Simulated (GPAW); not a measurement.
The system is ZrC.

```
Zr C
1.0
     3.39148    0.00000    0.00000
    -1.69574    2.93710    0.00000
     0.00000    0.00000    5.29005
Zr C
2 2
Direct
  0.66667 0.33333 0.75000
  0.33333 0.66667 0.25000
  0.00000 0.00000 0.50000
  0.00000 0.00000 0.00000
```

The cell comes from a database or a generator and needn't be the stable form of this composition.

* Program: GPAW 26.7.0
* Task: relaxation of cell and atoms
* Functional: PBEsol
* Potentials or basis: PAW data sets generated in the run's folder for this functional
* Cutoff: 800 eV
* Basis: pw
* k mesh: 6 × 6 × 4
* Occupations: fermi-dirac, width 0.05 eV
* Spin: no spin polarisation

At the start: pressure -8.7 GPa; volume 13.17 Å³/atom.

Q: How do energy, volume and symmetry change on relaxing?

A: Over 8 steps the energy falls by 15.0 meV/atom and the volume is 12.66 Å³/atom (-3.9 %); space group P6_3/mmc (No. 194, to 0.05 Å).

Step by step:
```
step  energy change (eV)  largest force (eV/Å)  pressure (GPa)  volume (Å³)
   1              0.0000                0.0000           -8.68        52.69
   2             -0.0199                0.0000           -7.13        52.29
   3             -0.0580                0.0000            0.47        50.52
   4             -0.0583                0.0000            0.13        50.60
   5             -0.0589                0.0000           -0.21        50.67
   6             -0.0596                0.0000           -0.45        50.73
   7             -0.0599                0.0000           -0.31        50.70
   8             -0.0599                0.0000           -0.08        50.65
```

Final structure:
```cif
data_structure
_symmetry_space_group_name_H-M 'P 1'
_symmetry_Int_Tables_number 1
_cell_length_a 3.3321
_cell_length_b 3.3321
_cell_length_c 5.2672
_cell_angle_alpha 90.000
_cell_angle_beta 90.000
_cell_angle_gamma 120.000
_cell_volume 50.65
loop_
_atom_site_label
_atom_site_type_symbol
_atom_site_fract_x
_atom_site_fract_y
_atom_site_fract_z
_atom_site_occupancy
Zr1 Zr 0.66667 0.33333 0.75000 1
Zr2 Zr 0.33333 0.66667 0.25000 1
C1 C 0.00000 0.00000 0.50000 1
C2 C 0.00000 0.00000 0.00000 1
```

Caveat: the real-space grid changes only in steps as the cell moves.

Time and hardware: the PBEsol cell relaxation behind this (4 atoms in its input) took 2.2 min (wall time) on one thread of Intel Xeon 6975P-C (Granite Rapids). The host was shared, so the time is rough.
